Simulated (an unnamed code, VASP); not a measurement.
# Cross-check of Al2O3 (R-3c) between VASP and the unnamed code, part 3 of 3

Aim: how closely do two programs agree when they are given the same cell, functional and k mesh? Of the first pair: The structure shown is the end of the unnamed-code relaxation below.

VASP 6.6.1 and the unnamed code.

So far. Step 3 (VASP: single point, PBE, pair 1): The run ends at a pressure of -0.23 GPa, with forces up to 0.011 eV/Å.

**6. VASP: single point, PBE, pair 2**

Level of this step: PBE; plane waves and PAW (Al, O) (VASP).

The same cell, functional, mesh and smearing now go to VASP, with its own data sets.

File INCAR:

```
SYSTEM = Al2O3
PREC = Accurate
ENCUT = 520
EDIFF = 1E-06
NELM = 120
ISMEAR = -1
SIGMA = 0.01
LREAL = .FALSE.
ALGO = Normal
GGA = PE
NBANDS = 96
LORBIT = 11
LWAVE = .FALSE.
LCHARG = .FALSE.
ISIF = 2
LASPH = .TRUE.
GGA_COMPAT = .FALSE.
EFERMI = MIDGAP
KPAR = 2
NCORE = 2
```

File POSCAR:

```
Al2O3
1.0
    4.8085600700      0.0000000000      0.0000000000
   -2.4042800350      4.1643351750      0.0000000000
    0.0000000000      0.0000000000     13.1248717600
Al O
12 18
Direct
    0.0000000000      1.0000000000      0.6478766667
    0.3333333333      0.6666666667      0.3145433333
    0.6666666667      0.3333333333      0.9812100000
    0.0000000000      1.0000000000      0.8521233333
    0.3333333333      0.6666666667      0.5187900000
    0.6666666667      0.3333333333      0.1854566667
    0.0000000000      1.0000000000      0.1478766667
    0.3333333333      0.6666666667      0.8145433333
    0.6666666667      0.3333333333      0.4812100000
    0.0000000000      1.0000000000      0.3521233333
    0.3333333333      0.6666666667      0.0187900000
    0.6666666667      0.3333333333      0.6854566667
    0.0271700000      0.6666666667      0.4166666667
    0.3605033333      0.3333333333      0.0833333333
    0.6938366667      1.0000000000      0.7500000000
    0.0271700000      0.3605033333      0.9166666667
    0.3605033333      0.0271700000      0.5833333333
    0.6938366667      0.6938366667      0.2500000000
    0.3061633333      0.3061633333      0.7500000000
    0.6394966667      0.9728300000      0.4166666667
    0.9728300000      0.6394966667      0.0833333333
    1.0000000000      0.6938366667      0.7500000000
    0.3333333333      0.3605033333      0.4166666667
    0.6666666667      0.0271700000      0.0833333333
    1.0000000000      0.3061633333      0.2500000000
    0.3333333333      0.9728300000      0.9166666667
    0.6666666667      0.6394966667      0.5833333333
    0.3061633333      1.0000000000      0.2500000000
    0.6394966667      0.6666666667      0.9166666667
    0.9728300000      0.3333333333      0.5833333333
```

File KPOINTS:

```
Automatic mesh
0
Gamma
2 2 1
0 0 0
```

PAW data sets: Al and O (PBE family, release 64).

Command:

```sh
$ mpirun -np 16 vasp_std
```

Numbers of over 12 decimals in the logs are rounded to 6 here.

Log:

```text
[banner, memory and clock lines left out]
running   16 mpi-ranks, on    1 nodes
[...]
[... a notice as in an earlier step ...]

 LDA part: xc-table for (Slater+PW92), standard interpolation
 POSCAR, INCAR and KPOINTS ok, starting setup
[...]
entering main loop
       N       E                     dE             d eps       ncg     rms          rms(c)
DAV:   1     0.753804397512E+03    0.75380E+03   -0.76378E+04   384   0.143E+03
[... 1 cycle as in an earlier step ...]
DAV:   3    -0.247775948255E+03   -0.49446E+02   -0.49207E+02   472   0.745E+01
DAV:   4    -0.248303439003E+03   -0.52749E+00   -0.52641E+00   464   0.847E+00
DAV:   5    -0.248311497690E+03   -0.80587E-02   -0.80544E-02   464   0.100E+00    0.302E+01
DAV:   6    -0.224117110568E+03    0.24194E+02   -0.98740E+01   456   0.310E+01    0.102E+01
[...]
DAV:  12    -0.224314392078E+03   -0.35288E-05   -0.56793E-05   456   0.273E-02    0.113E-02
DAV:  13    -0.224314393246E+03   -0.11679E-05   -0.37595E-06   392   0.678E-03    0.203E-03
DAV:  14    -0.224314393082E+03    0.16366E-06   -0.92576E-07   312   0.333E-03
   1 F= -.22431439E+03 E0= -.22431439E+03  d E =0.000000E+00
```

Parts of OUTCAR (step 6):

```text
 POSITION                                       TOTAL-FORCE (eV/Angst)
 -----------------------------------------------------------------------------------
      0.00000      0.00000      8.50330         0.000000      0.000000     -0.011205
     -0.00000      2.77622      4.12834         0.000000      0.000000     -0.011205
      2.40428      1.38811     12.87826         0.000000      0.000000     -0.011205
      0.00000      0.00000     11.18401         0.000000      0.000000      0.011205
     -0.00000      2.77622      6.80905         0.000000      0.000000      0.011205
      2.40428      1.38811      2.43409         0.000000      0.000000      0.011205
      0.00000      0.00000      1.94086         0.000000      0.000000     -0.011205
     -0.00000      2.77622     10.69078         0.000000      0.000000     -0.011205
      2.40428      1.38811      6.31582         0.000000      0.000000     -0.011205
      0.00000      0.00000      4.62157         0.000000      0.000000      0.011205
     -0.00000      2.77622      0.24662         0.000000      0.000000      0.011205
      2.40428      1.38811      8.99653         0.000000      0.000000      0.011205
     -1.47220      2.77622      5.46870        -0.009212      0.000000      0.000000
      0.93208      1.38811      1.09374        -0.009212      0.000000     -0.000000
[...]
-----------------------------------------------------------------------------------
    total drift:                                0.000000      0.000000      0.000000

  FREE ENERGIE OF THE ION-ELECTRON SYSTEM (eV)
  ---------------------------------------------------
  free  energy   TOTEN  =      -224.3143930821 eV

  energy  without entropy=     -224.3143930821  energy(sigma->0) =     -224.31439308

[... 2 parts as in an earlier step ...]

[... 2 further parts left out ...]
[key lines of the parts left out:]
E-fermi :   8.7271
```

The run ends at a pressure of -0.23 GPa, with forces up to 0.011 eV/Å.

**7. Differences**

The two programs side by side:

| quantity | unnamed code | VASP | difference |
| --- | --- | --- | --- |
| gap on the k mesh (eV) | 5.850 | 5.846 | +0.004 |

The largest component of a force difference here is 4 meV/Å. A gap on the mesh is an upper bound, since the band edges may lie between its points.

**8. VASP: single point, PBE, pair 3**

A single point takes one fixed geometry, so differences don't come from the geometry; what else differs is listed under the comparison. This pair takes another cell of the material, with 120 atoms against 30 for the pair before.

INCAR, as its differences from that of step 6:

```diff
@@ -7,6 +7,6 @@
 SIGMA = 0.01
-LREAL = .FALSE.
+LREAL = Auto
 ALGO = Normal
 GGA = PE
-NBANDS = 96
+NBANDS = 384
 LORBIT = 11
@@ -18,3 +18,2 @@
 EFERMI = MIDGAP
-KPAR = 2
-NCORE = 2
+NCORE = 4
```

File POSCAR:

```
Al2O3
1.0
    9.6171201352      0.0000000000      0.0000000000
   -4.8085600676      8.3286703483      0.0000000000
    0.0000000000      0.0000000000     13.1248717635
Al O
48 72
Direct
    1.0000000000      0.0000000000      0.6478233333
    0.1666666667      0.3333333333      0.3144900000
[... 7 atom lines left out ...]
    1.0000000000      0.0000000000      0.3521766667
[... 2 atom lines left out ...]
    1.0000000000      0.5000000000      0.6478233333
    0.1666666667      0.8333333333      0.3144900000
[... 1 atom line left out ...]
    1.0000000000      0.5000000000      0.8521766667
    0.1666666667      0.8333333333      0.5188433333
[... 2 atom lines left out ...]
    0.1666666667      0.8333333333      0.8144900000
[... 1 atom line left out ...]
    1.0000000000      0.5000000000      0.3521766667
[... 3 atom lines left out ...]
    0.6666666667      0.3333333333      0.3144900000
[... 2 atom lines left out ...]
    0.6666666667      0.3333333333      0.5188433333
[... 2 atom lines left out ...]
    0.6666666667      0.3333333333      0.8144900000
    0.8333333333      0.1666666667      0.4811566667
[... 2 atom lines left out ...]
    0.8333333333      0.1666666667      0.6855100000
    0.5000000000      0.5000000000      0.6478233333
[... 2 atom lines left out ...]
    0.5000000000      0.5000000000      0.8521766667
    0.6666666667      0.8333333333      0.5188433333
[... 3 atom lines left out ...]
    0.8333333333      0.6666666667      0.4811566667
    0.5000000000      0.5000000000      0.3521766667
[... 1 atom line left out ...]
    0.8333333333      0.6666666667      0.6855100000
    0.0135500000      0.3333333333      0.4166666667
[... 3 atom lines left out ...]
    0.1802166667      0.0135500000      0.5833333333
[... 4 atom lines left out ...]
    1.0000000000      0.3468833333      0.7500000000
[... 4 atom lines left out ...]
    0.3333333333      0.3197833333      0.5833333333
[... 2 atom lines left out ...]
    0.4864500000      0.1666666667      0.5833333333
    0.0135500000      0.8333333333      0.4166666667
[... 3 atom lines left out ...]
    0.1802166667      0.5135500000      0.5833333333
[... 1 atom line left out ...]
    0.1531166667      0.6531166667      0.7500000000
[... 2 atom lines left out ...]
    1.0000000000      0.8468833333      0.7500000000
    0.1666666667      0.6802166667      0.4166666667
[... 3 atom lines left out ...]
    0.3333333333      0.8197833333      0.5833333333
[... 2 atom lines left out ...]
    0.4864500000      0.6666666667      0.5833333333
    0.5135500000      0.3333333333      0.4166666667
[... 1 atom line left out ...]
    0.8468833333      0.0000000000      0.7500000000
[... 3 atom lines left out ...]
    0.6531166667      0.1531166667      0.7500000000
    0.8197833333      0.4864500000      0.4166666667
[... 1 atom line left out ...]
    0.5000000000      0.3468833333      0.7500000000
    0.6666666667      0.1802166667      0.4166666667
[... 3 atom lines left out ...]
    0.8333333333      0.3197833333      0.5833333333
[... 5 atom lines left out ...]
    0.8468833333      0.5000000000      0.7500000000
[... 1 atom line left out ...]
    0.6802166667      0.5135500000      0.5833333333
[... 1 atom line left out ...]
    0.6531166667      0.6531166667      0.7500000000
    0.8197833333      0.9864500000      0.4166666667
[... 2 atom lines left out ...]
    0.6666666667      0.6802166667      0.4166666667
[... 3 atom lines left out ...]
    0.8333333333      0.8197833333      0.5833333333
[... 2 atom lines left out ...]
    0.9864500000      0.6666666667      0.5833333333
```

File KPOINTS:

```
Automatic mesh
0
Gamma
1 1 1
0 0 0
```

Command:

```sh
$ mpirun -np 16 vasp_gam
```

Log:

```text
[banner, memory and clock lines left out]
running   16 mpi-ranks, on    1 nodes
[...]
LDA part: xc-table for (Slater+PW92), standard interpolation
 POSCAR, INCAR and KPOINTS ok, starting setup
[...]
entering main loop
       N       E                     dE             d eps       ncg     rms          rms(c)
DAV:   1     0.583318177273E+04    0.58332E+04   -0.33678E+05   768   0.152E+03
DAV:   2    -0.341588423241E+03   -0.61748E+04   -0.58203E+04  1040   0.378E+02
DAV:   3    -0.980341849480E+03   -0.63875E+03   -0.63320E+03   928   0.124E+02
DAV:   4    -0.993157598960E+03   -0.12816E+02   -0.12782E+02   920   0.181E+01
[...]
DAV:  12    -0.897305481560E+03   -0.12973E-04   -0.23456E-04   928   0.277E-02    0.230E-02
DAV:  13    -0.897305486700E+03   -0.51400E-05   -0.15686E-05   880   0.681E-03    0.399E-03
DAV:  14    -0.897305485934E+03    0.76554E-06   -0.31836E-06   736   0.304E-03
   1 F= -.89730549E+03 E0= -.89730549E+03  d E =0.000000E+00
```

Hardware: 16 MPI ranks of AMD EPYC 9R45 (Zen 5), shared host.

OUTCAR, selected parts (step 8):

```text
  FREE ENERGIE OF THE ION-ELECTRON SYSTEM (eV)
  ---------------------------------------------------
  free  energy   TOTEN  =      -897.3054859340 eV

  energy  without entropy=     -897.3054859340  energy(sigma->0) =     -897.30548593
```

The run ends at a pressure of -0.24 GPa, with forces up to 0.0017 eV/Å.

**9. The unnamed code: single point, PBE, pair 3**

The same cell, functional, mesh and smearing now go to the unnamed code.

The cell is taken from a series of runs on this material, whose earlier steps may have relaxed, scaled, displaced or heated it; both programs get it as it stands.

File input.yaml:

```yaml
crystal:
  checkpoint: "../q0_ideal.semirelax.run"
  host: checkpoint
basis:
  ecutwfc: 420
  xc_grid: 2
hamiltonian:
  xc: pbe
kpoints:
  mp_grid: { grid: [1, 1, 1] }
scf:
  occupations: { method: fermi_dirac, width: 0.01 }
  max_iter: 80
output:
  forces: true
  charged_corrections:
    epsilon: [3.32, 3.32, 3.29]
    static_epsilon: [10.26, 10.26, 12.61]
    defect_position: [0.833333, 0.590125, 0.583333]
  eigenvalues: true
  eigenstates: { localisation: true }
checkpoint:
  read: "../q0_ideal.semirelax.run"
  write: "../q0_ideal.semi.run"
  compress: false
  write_wavefunctions: false
  write_every: 100000
```

Command:

```sh
$ dft run input.yaml --threads 32 --pin off --max-ram 84787MiB --backend cuda --events-out ev --progress --plain --runs-dir out --max-vram 78GiB
```

Log:

```text
crystal.checkpoint: the structure is that of <dir>, a `relax` run, at its step 4: its result, under pbe at a charge of 0 e; 120 atoms read, 0 with a starting moment; crystal.structure_sha256 for this input is
[...]
GPU FFT provider: cuFFT
GPU libraries: cuBLAS 13.8.1, cuFFT 12.4.0, cuSOLVER 12.3.2
GPU matrix products: emulated (plane waves: as basis.precision tells), large ones in fixed point in workspaces of 1.00 GiB
[...]
--- Forces (eV/Å), atoms counted from 1 ---
  atom   1  Al    -0.00000000     0.00000000     0.00433415
  atom   2  Al     0.00000000     0.00000000     0.00433415
  atom   3  Al     0.00000000     0.00000000     0.00433415
  atom   4  Al     0.00000000    -0.00000000    -0.00433415
  atom   5  Al     0.00000000    -0.00000000    -0.00433415
  atom   6  Al    -0.00000000    -0.00000000    -0.00433415
  [... 114 more lines of this table ...]
  max |Σ_I F_I| component: 1.04e-17 eV/Å
--- Band table (eV) ---
[...]
[key lines of the parts left out:]
SCF converged after 2 iterations
Free energy (F): -66834.812258 eV
Fermi energy:    10.290169 eV
```

The job ended after 1.6 s (1 × NVIDIA GB200 (shared by up to 2 runs) with 32 threads of Arm Neoverse V2, shared host; peak memory 1.4 GiB).

**10. Differences**

What differs besides the data sets and the points named for the pairs above, as far as they apply: the cutoff is 420 eV in the unnamed code and 520 eV in VASP (PREC = Accurate, projectors in real space). Total energies have different zeros and are not compared.

The two programs side by side:

```
              quantity  unnamed  VASP  difference
gap on the k mesh (eV)   5.847  5.843      +0.004
```

The largest component of a force difference here is 4 meV/Å. A gap on the mesh is an upper bound, since the band edges may lie between its points.

**11. Summary of results**

| Item | Value |
| --- | --- |
| difference in gap on the k mesh (single point, PBE, pair 1) | 0.0036 eV |
| difference in gap on the k mesh (single point, PBE, pair 2) | 0.0036 eV |
| difference in gap on the k mesh (single point, PBE, pair 3) | 0.0038 eV |

The difference in gap on the k mesh is 0.0038 eV (single point, PBE, pair 3), within the 0.08 eV picked in this series as the mark of a large difference. 5 further pairs of this series are not shown here. Such differences can come from data sets, numerical settings and the points named under the comparisons, not from the functional's error against experiment.

[Lines on the potential files, build, host, timing and source positions are cut from VASP's logs without a mark.]

[Logs are printed without paths, hosts, clocks, repeated set-up lines and the standing remarks that a program may print on its own settings, such as how far it seeks lower states.]

[Hosts, paths, dates, database ids (printed as entryN), source tags and the programs' standing remarks are cut or masked in the printed files.]

[VASP runs that did not converge can be left out without a line of their own.]
